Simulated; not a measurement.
## TlPd3: tuning --threads

Input of the first run (--threads 56); the others differ in this setting and in those tied to it:

File input.yaml:

```yaml
crystal:
  lattice:
    - [-2.0903608308, 2.0903608308, 3.7961551193]
    - [2.0903608308, -2.0903608308, 3.7961551193]
    - [2.0903608308, 2.0903608308, -3.7961551193]
  atoms:
    - { symbol: Tl, position: [0.0, 0.0, 0.0] }
    - { symbol: Pd, position: [0.25, 0.75, 0.5] }
    - { symbol: Pd, position: [0.75, 0.25, 0.5] }
    - { symbol: Pd, position: [0.5, 0.5, 0.0] }
hamiltonian:
  xc: r2scan
  pseudopotentials: { kind: paw }
kpoints:
  mp_grid: { grid: [8, 8, 8] }
scf:
  occupations: { method: fermi_dirac, width: 0.05 }
output:
  forces: true
  stress: true
  eigenvalues: true
```

Potentials or basis: built-in PAW.

Run with:

```sh
$ dft run input.yaml --threads 56 --pin off --max-ram 65536MiB --backend cpu --events-out ev --progress --plain --runs-dir out
```

The cell comes from a database or a generator and needn't be the stable form of this composition.

Hardware: Arm Neoverse N1.

| --threads | energy less the last converged row (meV/atom) | SCF cycles | wall time (s) | peak memory (GiB) |
| --- | --- | --- | --- | --- |
| 56 | 0.00 | 8 | 1.7 | 1.5 |
| 32 | 0.00 | 8 | 2.1 | 1.1 |
| 16 | 0.00 | 8 | 3.4 | 0.88 |
| 8 | 0.00 | 8 | 5.7 | 0.7 |
| 4 | 0.00 | 8 | 11 | 0.66 |
| 2 | 0.00 | 8 | 20 | 0.63 |
| 1 | 0.00 | 8 | 40 | 0.62 |

Fastest here: 56 (1.7 s); slowest of those that converged: 1 (40 s). These are single runs, one after another on one machine, so differences under about a fifth mean little.

 Spin-orbit coupling is left out, which matters for the levels of Tl.
